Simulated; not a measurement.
NaNiO2:

```
CELL_PARAMETERS angstrom
2.66500 -1.43000 0.00000
2.66500 1.43000 0.00000
-1.95766 0.00000 5.23600
ATOMIC_POSITIONS crystal
Ni 0.00000 0.00000 0.00000
Na 0.50000 0.50000 0.50000
O 0.72200 0.72200 0.20500
O 0.27800 0.27800 0.79500
```

* Program: an electronic-structure code
* Task: relaxation of cell and atoms
* Functional: LDA
* Potentials or basis: built-in PAW
* Cutoff: 420 eV (not typed: the program's choice for these potentials)
* k mesh: 11 × 11 × 5
* Occupations: fermi-dirac, width 0.05 eV
* Spin: collinear spin, ferromagnetic start
* Starting moments: [1.0, 0.0, 0.0, 0.0] μB

At the start: volume 9.98 Å³/atom.

Problem. How do energy, volume and symmetry change on relaxing?

Solution. It ends after 12 steps and the volume is 9.32 Å³/atom (-6.5 %); space group C2/m (No. 12, to 0.05 Å); moment 0.99 μB per cell.

Step by step:
```csv
step,energy change (eV),largest force (eV/Å),volume (Å³)
1,0.0000,1.4367,39.91
2,-0.1583,0.7467,38.65
3,-0.2172,0.1041,37.14
4,-0.2173,0.0237,37.38
5,-0.2172,0.0128,37.43
6,-0.2173,0.0041,37.43
7,-0.2173,0.0031,37.43
8,-0.2068,0.0048,37.43
9,-0.2077,0.0011,37.31
10,-0.2070,0.0011,37.31
11,-0.2070,0.0002,37.30
12,-0.2070,0.0002,37.30
```

Final structure:
```
Ni Na O
1.0
     2.62712   -1.40428    0.00887
     2.62712    1.40428    0.00887
    -1.91241    0.00000    5.04869
Ni Na O
1 1 2
Direct
  0.00000 0.00000 0.00000
  0.50000 0.50000 0.50000
  0.71645 0.71645 0.19372
  0.28355 0.28355 0.80628
```

Caveat: the plane-wave basis is chosen anew once the cell has moved, so the energies of steps on either side of that aren't comparable; the pressure holds a Pulay correction of +1.0 GPa for the finite cutoff; a cell with one magnetic atom can't hold antiferromagnetic order, which such compounds often take; the PAW data sets come from PBE, with cores solved anew for the run's functional, which leaves a small shift of forces and pressure.

Time and hardware: the LDA cell relaxation behind this (4 atoms in its input) took 41 s on 2 threads of AMD EPYC 9R45 (Zen 5), with a peak memory of 0.61 GiB. Command: `dft run input.yaml --threads 2 --pin off --max-ram 5632MiB --backend cpu --events-out ev --progress --plain --runs-dir out`. The host was shared, and the program was a development build.
